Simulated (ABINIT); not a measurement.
Runs of ABINIT 10.8.3 (patched build) on NbB2. Symmetry: P6/mmm, No. 191, hexagonal system. Conventional cell: a = 3.086 Å, b = 3.086 Å, c = 3.306 Å, α = 90.00°, β = 90.00°, γ = 120.00°. Around Nb (site symmetry 6/mmm) lie 12 B at 2.43 Å. Around B (site symmetry -6m2) lie 3 B at 1.78 Å. 

| task | level | potentials or basis | spin | cutoff (eV) | fine-grid cutoff | gap on the mesh (eV) | V0 of scaled cells (Å³/atom) | B0 (GPa) |
| --- | --- | --- | --- | --- | --- | --- | --- | --- |
| equation of state | PBE | JTH PAW PBE v2.0 | off | 408 | 816.342 eV | - | 9.28 | 288 |
| equation of state | revPBE | JTH PAW PBE v2.0 | off | 408 | 816.342 eV | - | (a) | 281 |
| band structure | PBEsol | JTH PAW PBE v2.0 | SOC, no magnetisation | 408 | 816.342 eV | none | - | - |
| band structure | AM05 | JTH PAW PBE v2.0 | off | 408 | 816.342 eV | none | - | - |
| band structure | RPBE | JTH PAW PBE v2.0 | off | 408 | 816.342 eV | none | - | - |
| band structure | revPBE | JTH PAW PBE v2.0 | off | 408 | 816.342 eV | none | - | - |
| band structure | HCTH407 | JTH PAW PBE v2.0 | off | 408 | 816.342 eV | none | - | - |
| band structure | PBE | SG15 NC PBE v1.2 | off | 1116 | - | none | - | - |

Alike in all rows: cell as given; k mesh 10 × 10 × 8; smearing fermi-dirac 0.05 eV.

Q: Fill in the values left out.

A: (a) 9.38.

Caveats: the atomic spheres overlap (some runs); the PAW data sets were made with another functional, which shifts forces and pressure a little (some runs); pressures at fixed basis lie under the slope of the energies (some runs); the cell was scaled at fixed shape and fractional positions, which overstates the stiffness of a crystal with free parameters, most of all of layers and chains (some runs).

A k mesh can miss the band edges, and rows without SOC leave out spin-orbit coupling on Nb.

A gap of «none» marks a metal or a gap under the smearing width.

Timing: 8 timed runs behind this (inputs of 3 atoms) took 27 s to 2.2 min of wall time each (median 72 s), on one thread of Arm Neoverse V1. For example: RPBE band structure, 27 s; revPBE band structure, 34 s; AM05 band structure, 36 s; revPBE equation of state, 1.8 min; PBE band structure, 1.9 min; PBEsol band structure with spin-orbit coupling, 2.2 min. Launch command: `abinit run.abi > log 2>&1`. The times give a sense of scale, and aren't a controlled comparison. The hosts were shared with other jobs.
